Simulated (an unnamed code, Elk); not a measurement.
Tl: Fourier components of the all-electron density

```
Tl
1.0
     0.00000    2.16500    2.16500
     2.16500    0.00000    2.16500
     2.16500    2.16500    0.00000
Tl
1
Direct
  0.00000 0.00000 0.00000
```

Conventional cell: a = 4.330 Å, b = 4.330 Å, c = 4.330 Å, α = 90.00°, β = 90.00°, γ = 90.00°. Tl (atom 1) is surrounded by 12 Tl at 3.06 Å.

The geometry is COD entry 2300517, unchecked; take it as a test cell.

Spin–orbit coupling is left out, though it moves levels of the heavy atoms by tenths of an eV or more.

Theory: DFT, PBE, all-electron APW+lo, Dirac cores, scalar-relativistic bands (Elk 11.2.3 with local patches).

The runs use a Γ-centred 11×11×11 k mesh, Fermi–Dirac smearing of 0.0544 eV, R·Kmax = 8 on the mean sphere radius, lmax = 10, no spin polarisation; the unnamed code's LAPW agrees with Elk's plain run of this crystal in finding no gap (where the two part, Elk's levels and gaps are left out).

|F| is in electrons for the cell listed above (1 atom), for atoms at rest (no thermal factor, no anomalous dispersion); h k l refer to that cell's reciprocal vectors, one member of each set of equal d and |F|.

| h k l | count | d (Å) | sin θ/λ (1/Å) | F modulus (e) |
| --- | --- | --- | --- | --- |
| 1 0 0 | 8 | 2.4999 | 0.200 | 68.73 |
| 0 1 1 | 6 | 2.1650 | 0.231 | 66.20 |
| 1 -1 0 | 12 | 1.5309 | 0.327 | 58.98 |
| 1 -1 1 | 24 | 1.3055 | 0.383 | 55.15 |
| 0 0 2 | 8 | 1.2500 | 0.400 | ? |
| 2 2 0 | 6 | 1.0825 | 0.462 | 50.35 |
| 2 -1 0 | 24 | 0.9934 | 0.503 | 48.09 |
| 1 2 -1 | 24 | 0.9682 | 0.516 | 47.41 |
| 3 1 0 | 24 | 0.8839 | 0.566 | ? |
| 1 -2 -2 | 24 | 0.8333 | 0.600 | 43.42 |
| 3 3 3 | 8 | 0.8333 | 0.600 | 43.42 |
| 2 0 -2 | 12 | 0.7654 | 0.653 | 41.16 |
| 1 -2 2 | 48 | 0.7319 | 0.683 | 39.96 |
| 1 1 4 | 24 | 0.7217 | 0.693 | 39.58 |
| 0 3 3 | 6 | 0.7217 | 0.693 | 39.58 |
| 3 2 -1 | 24 | 0.6846 | 0.730 | 38.17 |
| 4 3 4 | 24 | 0.6603 | 0.757 | ? |
| 2 -2 -2 | 24 | 0.6528 | 0.766 | 36.89 |
| 0 0 4 | 8 | 0.6250 | 0.800 | 35.72 |
| 0 3 4 | 24 | 0.6063 | 0.825 | 34.90 |

Q: Fill in the row 0 0 2.

A: |F| = 54.07 e.

Q: Fill in the row 3 1 0.

A: |F| = 44.99 e.

Q: Fill in the row 4 3 4.

A: |F| = 37.20 e.

Q: What is F(000)?

A: The number of electrons in the cell, 81.

Wall-clock: unnamed code, 25 s on one thread of Intel Xeon Platinum 8259CL (Skylake/Cascade Lake). Some hosts were shared with other jobs. The unnamed code was a development build.
